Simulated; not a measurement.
**Sensitivity of the gradients in K3H5Pt to the input**

This input was run with an electronic-structure code:

```yaml
crystal:
  lattice:
    - [7.36009709, 0.0, 0.0]
    - [0.0, 7.36009709, 0.0]
    - [0.0, 0.0, 5.71410507]
  atoms:
    - { symbol: K, position: [0.5, 0.5, 0.0] }
    - { symbol: K, position: [0.0, 0.0, 0.0] }
    - { symbol: K, position: [0.18379342, 0.68379342, 0.5] }
    - { symbol: K, position: [0.81620658, 0.31620658, 0.5] }
    - { symbol: K, position: [0.68379342, 0.81620658, 0.5] }
    - { symbol: K, position: [0.31620658, 0.18379342, 0.5] }
    - { symbol: H, position: [0.5, 0.5, 0.5] }
    - { symbol: H, position: [0.0, 0.0, 0.5] }
    - { symbol: H, position: [0.61313715, 0.11313715, 0.79857613] }
    - { symbol: H, position: [0.38686285, 0.88686285, 0.79857613] }
    - { symbol: H, position: [0.11313715, 0.38686285, 0.79857613] }
    - { symbol: H, position: [0.88686285, 0.61313715, 0.79857613] }
    - { symbol: H, position: [0.38686285, 0.88686285, 0.20142387] }
    - { symbol: H, position: [0.61313715, 0.11313715, 0.20142387] }
    - { symbol: H, position: [0.88686285, 0.61313715, 0.20142387] }
    - { symbol: H, position: [0.11313715, 0.38686285, 0.20142387] }
    - { symbol: Pt, position: [0.5, 0.0, 0.0] }
    - { symbol: Pt, position: [0.0, 0.5, 0.0] }
kpoints:
  mp_grid: { grid: [4, 4, 5] }
scf:
  occupations: { method: fermi_dirac, width: 0.05 }
hamiltonian:
  xc: pbe
  pseudopotentials: { kind: paw }
  hubbard: { sites: [{ species: Pt, l: d, u_eff: 4.0 }], double_counting: amf }
output:
  forces: true
  stress: true
  populations: true
  efg:
    quadrupole_moments_barn: { K: 0.0603, H: 0.00285783 }
    contact_densities: true
basis:
  xc_grid: 4
```

```sh
dft run input.yaml --threads 1 --pin off --max-ram 2560MiB --backend cpu --events-out ev --progress --plain --runs-dir out
```

It converged. Of its output the block on the nuclei alone is shown, without the SCF iterations, energies, forces and stress (one atom of each set):

```
--- PAW observables at the nuclei: V_zz in 10²¹ V/m², potentials from the cell's mean, atoms counted from 1 ---
  atom   1  K  V_zz =    -0.823713   η = 0.0000   by run symmetry: allowed   C_q = -1.2010 MHz
            electrostatic potential = -2063.399708 V   contact ρ = 34767.403919 e/Å³
  atom   3  K  V_zz =    -1.133278   η = 0.1932   by run symmetry: allowed   C_q = -1.6524 MHz
            electrostatic potential = -2063.795885 V   contact ρ = 34768.050284 e/Å³
  atom   7  H  V_zz =    -0.046177   η = 0.0000   by run symmetry: allowed   C_q = -0.0032 MHz
            electrostatic potential = -41.917620 V   contact ρ = 2.679399 e/Å³
  atom   9  H  V_zz =    +1.356447   η = 0.0346   by run symmetry: allowed   C_q = +0.0937 MHz
            electrostatic potential = -40.527553 V   contact ρ = 2.896236 e/Å³
  atom  17  Pt V_zz =   +58.682728   η = 0.0666   by run symmetry: allowed
            electrostatic potential = -16106.400281 V   contact ρ = 12084654.387542 e/Å³
```

Question: Can these gradients be trusted, and how do they compare with a run on standard settings?

Answer: As results of these settings, within the limits told below. Against the standard input the change is `basis.xc_grid`: not typed → 4; `hamiltonian.hubbard`: not typed → {sites: [{species: Pt, l: d, u_eff: 4.0}], double_counting: amf}. A site carries the number of its first atom; V_zz in 10²¹ V/m².

| site | atom | V_zz standard | η standard | V_zz here | η here |
| --- | --- | --- | --- | --- | --- |
| K1 | 1 | -0.76 | 0.00 | -0.82 | 0.00 |
| K3 | 3 | -1.12 | 0.29 | -1.13 | 0.19 |
| H7 | 7 | -0.047 | 0.00 | -0.046 | 0.00 |
| H9 | 9 | 1.32 | 0.04 | 1.36 | 0.03 |
| Pt | 17 | 65.1 | 0.06 | 58.7 | 0.07 |

The largest change of V_zz is on Pt, from 65.1 to 58.7. In per cent, |V_zz| changes by +1 to +8 on K, +3 on H, -10 on Pt (all sites that start above 0.5). SCF iterations: 7 and 10.

On the reference run: Spin–orbit coupling is left out, which by the program's warning shifts gradients at and beside heavy atoms such as Pt by some per cent, and by up to a factor of two.

Run times: of two timed runs behind this (inputs of 18 atoms), the shorter took 16 s of wall time and the longer 22 s, on one thread of Intel Xeon 6975P-C (Granite Rapids). The hosts were shared, so the times are rough. The program was a development build.
